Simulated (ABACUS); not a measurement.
# HfS2 (P-3m1) in ABACUS: further runs, part 2 of 2

ABACUS 3.10.1.

### 4 Equation of state, SOGGA, 22.69 Å³/atom (volume scaled by 0.98)

File run_abacus.py:

```python
"""ABACUS run from a structure file: ASE reads it, the script writes STRU, KPT and INPUT."""
import re
import subprocess
import spglib
from ase import Atoms
from ase.io import read
from ase.units import Bohr

atoms = read("HfS2.cif")
cell, frac, numbers = spglib.standardize_cell((atoms.cell[:], atoms.get_scaled_positions(), atoms.numbers), to_primitive=True, symprec=1e-4)
atoms = Atoms(numbers=numbers, cell=cell, scaled_positions=frac, pbc=True)  # the primitive cell
atoms = atoms[(-atoms.numbers).argsort(kind="stable")]  # ABACUS lists atoms element by element
pseudo = {'Hf': 'hf_pbesol_v1.uspp.F.UPF', 'S': 's_pbesol_v1.4.uspp.F.UPF'}
orbital = {}
magmoms = None
kmesh = [6, 6, 4]
params = {
    'suffix': 'HfS2',
    'calculation': 'scf',
    'basis_type': 'pw',
    'pseudo_dir': './',
    'symmetry': 1,
    'dft_functional': 'GGA_X_SOGGA+GGA_C_PBE',
    'ecutwfc': 40,
    'pseudo_rcut': 10,
    'nspin': 1,
    'nbands': 16,
    'ks_solver': 'dav',
    'smearing_method': 'fd',
    'smearing_sigma': 0.00367493,
    'scf_thr': 1e-08,
    'scf_nmax': 100,
    'mixing_type': 'broyden',
    'mixing_beta': 0.7,
    'cal_force': 1,
    'cal_stress': 1,
    'ecutrho': 320,
    'kpar': 4,
}

symbols = atoms.get_chemical_symbols()
elements = list(dict.fromkeys(symbols))
lines = ["ATOMIC_SPECIES"] + [f"{e} {atoms.get_masses()[symbols.index(e)]:.4f} {pseudo[e]}" for e in elements]
if orbital:
    lines += ["", "NUMERICAL_ORBITAL"] + [orbital[e] for e in elements]
lines += ["", "LATTICE_CONSTANT", f"{1 / Bohr:.10f}", "", "LATTICE_VECTORS"]
lines += [" ".join(f"{x:.10f}" for x in v) for v in atoms.cell]
lines += ["", "ATOMIC_POSITIONS", "Direct"]
for e in elements:
    lines += ["", e, "0.0", str(symbols.count(e))]
    for i, p in enumerate(atoms.get_scaled_positions(wrap=False)):
        if symbols[i] == e:
            mag = "" if magmoms is None else " mag " + " ".join(str(x) for x in (magmoms[i] if isinstance(magmoms[i], list) else [magmoms[i]]))
            lines.append(" ".join(f"{x:.10f}" for x in p) + " 1 1 1" + mag)
open("STRU", "w").write("\n".join(lines) + "\n")
open("KPT", "w").write("K_POINTS\n0\nGamma\n%d %d %d 0 0 0\n" % tuple(kmesh))
open("INPUT", "w").write("INPUT_PARAMETERS\n" + "".join(f"{k:<20s}{v}\n" for k, v in params.items()))

done = subprocess.run(['mpirun', '-np', '4', 'abacus'])
if done.returncode:
    raise SystemExit(done.returncode)
log = open("OUT.HfS2/running_scf.log").read()
print("final energy (eV):", re.findall(r"FINAL_ETOT_IS (\S+)", log))
```

File HfS2.cif:

```cif
data_HfS2
_cell_length_a 3.61523617
_cell_length_b 3.61523617
_cell_length_c 6.01491989
_cell_angle_alpha 90.00000000
_cell_angle_beta 90.00000000
_cell_angle_gamma 120.00000000
_space_group_name_H-M_alt 'P-3m1'
_space_group_name_Hall '-P 3 2"'
_space_group_IT_number 164
loop_
_space_group_symop_operation_xyz
'x,y,z'
'-x,-y,-z'
'-y,x-y,z'
'y,-x+y,-z'
'-x+y,-x,z'
'x-y,x,-z'
'y,x,-z'
'-y,-x,z'
'x-y,-y,-z'
'-x+y,y,z'
'-x,-x+y,-z'
'x,x-y,z'
loop_
_atom_site_label
_atom_site_type_symbol
_atom_site_symmetry_multiplicity
_atom_site_Wyckoff_symbol
_atom_site_fract_x
_atom_site_fract_y
_atom_site_fract_z
_atom_site_occupancy
Hf1 Hf 1 a 0.0000000000 0.0000000000 0.0000000000 1
S1 S 2 d 0.3333333333 0.6666666667 0.2360479500 1
```

The run is started by

```
$ OMP_NUM_THREADS=1 python run_abacus.py > log
```

The run converged. Its results:

| Quantity | Value |
| --- | --- |
| Free energy | -2808.8473 eV |
| Pressure | -0.6 GPa |
| Largest force | 0.155 eV/Å |
| Band gap on the k mesh | 1.12 eV, indirect (least direct gap 1.91 eV) |

Caveat: there are fewer bands than atomic start orbitals, so a level may be missed at k points of high symmetry; the potentials were made for another functional, which shifts forces and pressure; spin-orbit coupling is left out, which moves the levels of the heavy elements.

### 5 Equation of state, SOGGA, 23.62 Å³/atom (volume scaled by 1.02)

run_abacus.py is that of step 4.

Edit HfS2.cif of step 4 so:

```diff
@@ -1,5 +1,5 @@
 data_HfS2
-_cell_length_a 3.61523617
-_cell_length_b 3.61523617
-_cell_length_c 6.01491989
+_cell_length_a 3.66376862
+_cell_length_b 3.66376862
+_cell_length_c 6.09566670
 _cell_angle_alpha 90.00000000
```

The run is started by

```
$ OMP_NUM_THREADS=1 python run_abacus.py > log
```

Results (log left out):

```yaml
Free_energy: -2808.8084 eV
Pressure: -4.2 GPa
Largest_force: 0.330 eV/Å
Band_gap_on_the_k_mesh: 1.18 eV, indirect (least direct gap 1.93 eV)
```

Caveat: there are fewer bands than atomic start orbitals, so a level may be missed at k points of high symmetry; the potentials were made for another functional, which shifts forces and pressure; spin-orbit coupling is left out, which moves the levels of the heavy elements.

### 6 Equation of state, SOGGA, 24.55 Å³/atom (volume scaled by 1.06)

run_abacus.py is that of step 5.

Edit HfS2.cif of step 5 so:

```diff
@@ -1,5 +1,5 @@
 data_HfS2
-_cell_length_a 3.66376862
-_cell_length_b 3.66376862
-_cell_length_c 6.09566670
+_cell_length_a 3.71104827
+_cell_length_b 3.71104827
+_cell_length_c 6.17432914
 _cell_angle_alpha 90.00000000
```

Potentials or basis: GBRV ultrasoft 1.5 PBEsol, plane waves.

The run is started by

```
$ OMP_NUM_THREADS=1 python run_abacus.py > log
```

It converged, with:

- Free energy: -2808.7127 eV
- Pressure: -7.1 GPa
- Largest force: 0.749 eV/Å
- Band gap on the k mesh: 1.22 eV, indirect (least direct gap 1.92 eV)

Caveat: there are fewer bands than atomic start orbitals, so a level may be missed at k points of high symmetry; the potentials were made for another functional, which shifts forces and pressure; spin-orbit coupling is left out, which moves the levels of the heavy elements.

### 7 Equation of state, SOGGA

Potentials or basis: GBRV ultrasoft 1.5 PBEsol, plane waves.

No new run: the results of the series are fitted here.

What came out:

```
Equilibrium volume                        : 22.61 Å³/atom
Bulk modulus at fixed shape and positions : 100 GPa
Pressure derivative of the bulk modulus   : 4.0 (rough: it moves with the points fitted)
```

Energy against volume, from the lowest point:
| volume (Å³/atom) | energy (meV/atom) |
| --- | --- |
| 21.768 | 10.37 |
| 22.694 | 0.00 |
| 23.620 | 12.94 |
| 24.547 | 44.85 |

Caveat: the cell was scaled at fixed shape and fractional positions, which overstates the stiffness of a crystal with free parameters, most of all of layers and chains; the potentials were made for another functional, which shifts forces and pressure.

### 8 Band structure, TASK

File INPUT:

```
INPUT_PARAMETERS
suffix              HfS2
calculation         nscf
basis_type          pw
pseudo_dir          ./
symmetry            -1
dft_functional      MGGA_X_TASK+LDA_C_PW
ecutwfc             69.0
pseudo_rcut         10
nspin               1
nbands              29
ks_solver           dav
smearing_method     fd
smearing_sigma      0.00367493
scf_thr             1e-08
scf_nmax            100
mixing_type         broyden
mixing_beta         0.7
mixing_tau          1
init_chg            file
pw_diag_thr         1e-07
out_band            1
kpar                4
```

File STRU:

```
ATOMIC_SPECIES
Hf 178.4900 Hf_ONCV_PBE-1.2.upf
S 32.0600 S_ONCV_PBE-1.2.upf

LATTICE_CONSTANT
1.8897261246

LATTICE_VECTORS
3.6396641800 0.0000000000 0.0000000000
-1.8198320900 3.1520416411 0.0000000000
0.0000000000 0.0000000000 6.0555624700

ATOMIC_POSITIONS
Direct

Hf
0.0
1
0.0000000000 0.0000000000 0.0000000000 1 1 1

S
0.0
2
0.3333333333 0.6666666667 0.2360479500 1 1 1
0.6666666667 0.3333333333 0.7639520500 1 1 1
```

File KPT:

```
K_POINTS
12
Line
0.00000000 0.00000000 0.00000000 10 // G
0.50000000 0.00000000 0.00000000 10 // M
0.33333333 0.33333333 0.00000000 10 // K
0.00000000 0.00000000 0.00000000 10 // G
0.00000000 0.00000000 0.50000000 10 // A
0.50000000 0.00000000 0.50000000 10 // L
0.33333333 0.33333333 0.50000000 10 // H
0.00000000 0.00000000 0.50000000 1 // A
0.50000000 0.00000000 0.50000000 10 // L
0.50000000 0.00000000 0.00000000 1 // M
0.33333333 0.33333333 0.00000000 10 // K
0.33333333 0.33333333 0.50000000 1 // H
```

Potentials or basis: SG15 ONCV 1.2 PBE, plane waves.

The run is started by

```
$ OMP_NUM_THREADS=1 mpirun -np 4 abacus > log
```

Hardware: 4 MPI ranks of AMD EPYC 7R43 (Zen 3), shared host.

The run converged. Its results:

| Item | Value |
| --- | --- |
| Band gap along the path | 1.59 eV, indirect (least direct gap 2.13 eV) |

Levels at the corners of the path, in eV from the Fermi level:
```csv
point,band 16,band 17,band 18,band 19,band 20,band 21,band 22,band 23
Γ,-4.16,-0.91,-0.82,-0.82,1.31,1.31,2.34,5.11
M,-3.82,-3.72,-2.94,-2.34,0.98,3.01,3.39,5.73
K,-4.91,-3.36,-3.36,-2.83,2.12,3.09,3.09,5.19
Γ,-4.16,-0.91,-0.82,-0.82,1.31,1.31,2.34,5.11
A,-4.13,-2.53,-0.94,-0.94,1.29,1.29,2.80,5.38
L,-3.94,-3.61,-2.12,-1.99,0.77,3.01,3.38,5.36
H,-4.67,-3.26,-3.07,-3.07,2.18,2.86,2.86,5.66
A,-4.13,-2.53,-0.94,-0.94,1.29,1.29,2.80,5.38
L,-3.94,-3.61,-2.12,-1.99,0.77,3.01,3.38,5.36
M,-3.82,-3.72,-2.94,-2.34,0.98,3.01,3.39,5.73
K,-4.91,-3.36,-3.36,-2.83,2.12,3.09,3.09,5.19
H,-4.67,-3.26,-3.07,-3.07,2.18,2.86,2.86,5.66
```

Caveat: the density is read from an earlier self-consistent run, whose mesh may be coarse; the potentials were made for another functional, which shifts forces and pressure; spin-orbit coupling is left out, which moves the levels of the heavy elements.

### 9 Comparison with measurements

Step 2. A measured gap of HfS2 is 1.96 eV (indirect; quoted in “Stress-Tuned Optical Transitions in Layered 1T-MX2 (M= Hf, Zr, Sn; X= S, Se) Crystals”, 2022, arxiv:2210.12074); the calculated 1.11 eV misses it by -0.85 eV. Spin-orbit coupling on Hf is left out. The value is that of SOGGA, without temperature or zero-point motion. The cell is a database's relaxed one, not the measured one, which moves gaps too.

Step 8. Measured gap of HfS2: 1.96 eV (indirect; quoted in “Stress-Tuned Optical Transitions in Layered 1T-MX2 (M=Hf, Zr, Sn; X=S, Se) Crystals”, 2022, pmc:9565717). This calculation gives 1.59 eV (-0.37 eV). Spin-orbit coupling on Hf is left out. The value is that of TASK, without temperature or zero-point motion. The cell is a database's relaxed one, not the measured one, which moves gaps too.
